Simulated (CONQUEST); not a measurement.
Crystal: MnAu.

```xyz
2
Lattice="3.2078 0.0000 0.0000 0.0000 3.2078 0.0000 0.0000 0.0000 3.2078" Properties=species:S:1:pos:R:3 pbc="T T T"
Au    0.0000    0.0000    0.0000
Mn    1.6039    1.6039    1.6039
```

The cell comes from a database or a generator and needn't be the stable form of this composition.

```yaml
Program: CONQUEST 1.3
Task: single point
Functional: PBEsol
Potentials_or_basis: PseudoDojo NC PBEsol, DZP, grid cutoff 150 Ha
k_mesh: 8 × 8 × 8
Occupations: fermi-dirac, width 0.05 eV
Spin: collinear spin, ferromagnetic start
Starting_moments: "[0.0, 4.0] μB"
```

On this cell: pressure -4.6 GPa; largest force zero by symmetry; net moment 4.11 μB per cell; site moments Au -0.13; Mn +4.24 μB; band gap on the k mesh none (metal or under the smearing width).

The same run follows on a disturbed copy (atoms moved at random, drawn with an rms of 0.05 Å):

```
Au Mn
1.0
     3.20776    0.00000    0.00000
     0.00000    3.20776    0.00000
     0.00000    0.00000    3.20776
Au Mn
1 1
Direct
  0.97845 0.99638 0.00064
  0.49863 0.51444 0.49955
```

Question: What changes?

Answer: The energy (extrapolated to zero smearing) moves by +8.3 meV/atom; pressure -4.0 GPa; largest force 0.386 eV/Å; net moment 4.11 μB per cell; site moments Au -0.12; Mn +4.23 μB; band gap on the k mesh none (metal or under the smearing width).

Forces in eV/Å, atoms in the order of the input:
```
Au   0.287  0.257 -0.016
Mn  -0.286 -0.257  0.016
```

Stress tensor (GPa, compression positive):
```
-4.19  0.32 -0.01
 0.32 -3.94 -0.02
-0.01 -0.02 -3.97
```

Caveats: moments can come out somewhat high in this basis; the basis of atomic orbitals isn't converged, which shifts pressures, moduli and gaps.

Cost: of two timed runs behind this (PBEsol single point), the shorter needed 2.3 min of wall time and the longer 2.4 min, on one thread of Intel Xeon 6975P-C (Granite Rapids). Launch command: `OMP_NUM_THREADS=1 Conquest`. The hosts were shared with other jobs.
